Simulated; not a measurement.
Si (Fd-3m), random displacements

Level of theory: DFT PBE, scalar-relativistic, plane waves, PAW. The runs took a 420 eV cutoff, a Γ-centred 6×6×6 mesh and Gaussian smearing (0.05 eV). No spin polarisation. Energies are free energies at this smearing, counted from the undisturbed cell; pressure is positive in compression.

Zero of the scan (relaxed at this level):

```xyz
8
Lattice="5.4698 0.0000 0.0000 0.0000 -5.4698 0.0000 0.0000 0.0000 -5.4698" Properties=species:S:1:pos:R:3 pbc="T T T"
Si    2.7349    0.0000    0.0000
Si    0.0000   -2.7349    0.0000
Si    0.0000    0.0000   -2.7349
Si    2.7349   -2.7349   -2.7349
Si    4.1023   -4.1023   -4.1023
Si    1.3674   -1.3674   -4.1023
Si    1.3674   -4.1023   -1.3674
Si    4.1023   -1.3674   -1.3674
```

The atoms are displaced (Å, in the unstrained cell):

| atom | ux | uy | uz |
| --- | --- | --- | --- |
| Si1 | -0.127 | -0.064 | -0.063 |
| Si2 | 0.064 | 0.054 | -0.035 |
| Si3 | -0.085 | -0.137 | 0.019 |
| Si4 | 0.098 | -0.003 | 0.151 |
| Si5 | 0.111 | -0.035 | 0.078 |
| Si6 | 0.154 | -0.006 | 0.063 |
| Si7 | -0.246 | 0.085 | -0.260 |
| Si8 | 0.031 | 0.107 | 0.049 |

Strain (Voigt, engineering shear): (-0.0145, 0.0022, -0.0294, 0.0038, -0.0106, 0.0169).

Problem. What are the energy change, the stress and the forces?

Solution. ΔE = 161.1 meV/atom; stress (xx, yy, zz, yz, xz, xy; compression positive) (4.52, 3.68, 6.06, -1.87, -1.74, -0.19) GPa.
```csv
atom,Fx (eV/Å),Fy,Fz
Si1,0.39,2.71,0.01
Si2,-0.16,-0.28,1.31
Si3,1.66,0.34,-1.67
Si4,0.16,-0.55,-1.01
Si5,-1.62,0.64,-1.73
Si6,-1.03,-0.83,0.00
Si7,1.73,-0.52,1.70
Si8,-1.14,-1.51,1.38
```

Cost: 1 run of about 0.61 core-minutes, on Intel Xeon Processor @ 2.70GHz (shared hosts).